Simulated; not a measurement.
Input and command of a calculation (plane waves; scalar-relativistic PAW potentials unless the input names others):

```yaml
crystal:
  lattice:
    - [3.1850687705, 0.0, 0.0]
    - [-1.5925343852, 2.7583504681, 0.0]
    - [0.0, 0.0, 40.3370642994]
  atoms:
    - { symbol: S, position: [0.6666666667, 0.3333333333, 0.1859332138] }
    - { symbol: Mo, position: [0.3333333333, 0.6666666667, 0.2246701528] }
    - { symbol: S, position: [0.6666666667, 0.3333333333, 0.2634070918] }
    - { symbol: S, position: [0.3333333333, 0.6666666667, 0.3694864453] }
    - { symbol: Mo, position: [0.6666666667, 0.3333333333, 0.4082233843] }
    - { symbol: S, position: [0.3333333333, 0.6666666667, 0.4469603233] }
    - { symbol: S, position: [0.6666666667, 0.3333333333, 0.5530396767] }
    - { symbol: Mo, position: [0.3333333333, 0.6666666667, 0.5917766157] }
    - { symbol: S, position: [0.6666666667, 0.3333333333, 0.6305135547] }
    - { symbol: S, position: [0.3333333333, 0.6666666667, 0.7365929082] }
    - { symbol: Mo, position: [0.6666666667, 0.3333333333, 0.7753298472] }
    - { symbol: S, position: [0.3333333333, 0.6666666667, 0.8140667862] }
basis:
  ecutwfc: 420
kpoints:
  mp_grid: { grid: [9, 9, 1] }
hamiltonian:
  xc: pbe
scf:
  max_iter: 60
output:
  forces: true
  eigenvalues: true
efield:
  axis: 3
  dipole_correction: true
  ramp_width: 0.04
```

```bash
dft run input.yaml --threads 4 --pin off --max-ram 8192MiB --backend cpu --events-out ev --progress --plain --runs-dir out
```

Will this input run?

The program refuses it, because of no occupation method (scf.occupations: {"method": "gaussian", "width": 0.05} → not typed). With the sound run's settings it is accepted.

Abridged log:
```
Error: YAML parse error: `scf.occupations.method` is required: fixed only where the cell keeps a band gap throughout the run, explicit beside scf.occupations.values (under evaluate: without them), else a smearing such as fermi_dirac (scf.occupations.width is optional; its entry in the input reference gives the default)
```